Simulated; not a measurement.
A 2-atom cell of CsI started from a crystallographic database, relaxed with r2SCAN in a PAW code. The symmetry is Pm-3m (No. 221, cubic); conventional cell a = 4.608 Å, 48.93 Å³ an atom. Cs has 8 I at 3.99 Å; I has 8 Cs at 3.99 Å.

The axes x, y and z are those of this cell:
```
Cs I
1.0
     4.60808    0.00000    0.00000
     0.00000    4.60808    0.00000
     0.00000    0.00000    4.60808
Cs I
1 1
Direct
  0.00000 0.00000 0.00000
  0.50000 0.50000 0.50000
```

Unstrained: The PBE gap is indirect, 3.802 eV (M to Γ), below the direct gap of 3.891 eV at Γ. The r2SCAN gap is indirect, 4.517 eV (M to Γ), below the direct gap of 4.607 eV at Γ. HSE06 gives an indirect gap of 4.795 eV, from M to Γ; the least direct gap is 4.891 eV at Γ. Meshes: PBE 6×6×6, r2SCAN 6×6×6, HSE06 4×4×4. Strains are changes of length per length. After each strain the atoms were relaxed again with r2SCAN within the symmetry that the strain leaves, so tilts or polar shifts that break it weren't tested; points keep the names that they have in the unstrained zone. No spin polarisation and no zero-point or thermal motion.

Q: Estimate what uniaxial +5.75 % along z, other directions held does to the gap.

A: PBE: the gap goes from 3.802 to 3.510 eV (-0.292 eV); the M points, equivalent before, split by 204 meV, and the valence top lies at those like (0, 1/2, 1/2). r2SCAN: the gap goes from 4.517 to 4.172 eV (-0.345 eV); the M points, equivalent before, split by 213 meV, and the valence top lies at those like (0, 1/2, 1/2). HSE06: the gap goes from 4.795 to 4.479 eV (-0.316 eV); the M points, equivalent before, split by 212 meV, and the valence top lies at those like (0, 1/2, 1/2). The r2SCAN energy rises by 10.9 meV an atom.

Q: Estimate what uniaxial +4.86 % along y, other directions held does to the gap.

A: PBE: the gap goes from 3.802 to 3.558 eV (-0.244 eV). r2SCAN: the gap goes from 4.517 to 4.228 eV (-0.289 eV). HSE06: the gap goes from 4.795 to 4.531 eV (-0.264 eV). The r2SCAN energy rises by 7.8 meV an atom.

Q: Apply biaxial -5.75 % in x and y, z held. How far does the gap move, against the unstrained cell?

A: PBE: the gap goes from 3.802 to 3.768 eV (-0.034 eV); the M points, equivalent before, split by 275 meV, and the valence top lies at those like (0, 1/2, 1/2). r2SCAN: the gap goes from 4.517 to 4.223 eV (-0.294 eV); the M points, equivalent before, split by 286 meV, and the valence top lies at those like (0, 1/2, 1/2). HSE06: the gap goes from 4.795 to 4.715 eV (-0.080 eV); the M points, equivalent before, split by 288 meV, and the valence top lies at those like (0, 1/2, 1/2). The r2SCAN energy rises by 36.7 meV an atom.

Q: One strain changed the r2SCAN stress by xx +3.34, yy +3.34, zz +3.34 GPa (compression positive) and the gap by +0.127 eV (PBE), -0.157 eV (r2SCAN), +0.082 eV (HSE06). Which kind of strain was it, and roughly how large?

A: Isotropic -5.64 % on every length. The pattern of the stress gives the kind; the size needs the stiffness, so it is an estimate.

Spin-orbit coupling is left out, which matters wherever the heavy atoms make up the band edges.

The meshes of the hybrids are coarse, so their gaps aren't converged to the digits shown.

Wall time of the runs with 2 atoms in the input: PBE single point (5 runs), 1.5 to 2.8 s each; r2SCAN single point (5 runs), 3.1 to 6.7 s each; HSE06 single point (5 runs), 41 to 57 s each. They ran on 4 threads of Arm Neoverse N1. Launch command: `dft run input.yaml --threads 4 --pin off --max-ram 4608MiB --backend cpu --events-out ev --progress --plain --runs-dir out`. Each time covers all that its run computed. The hosts were shared, and the program was a development build.
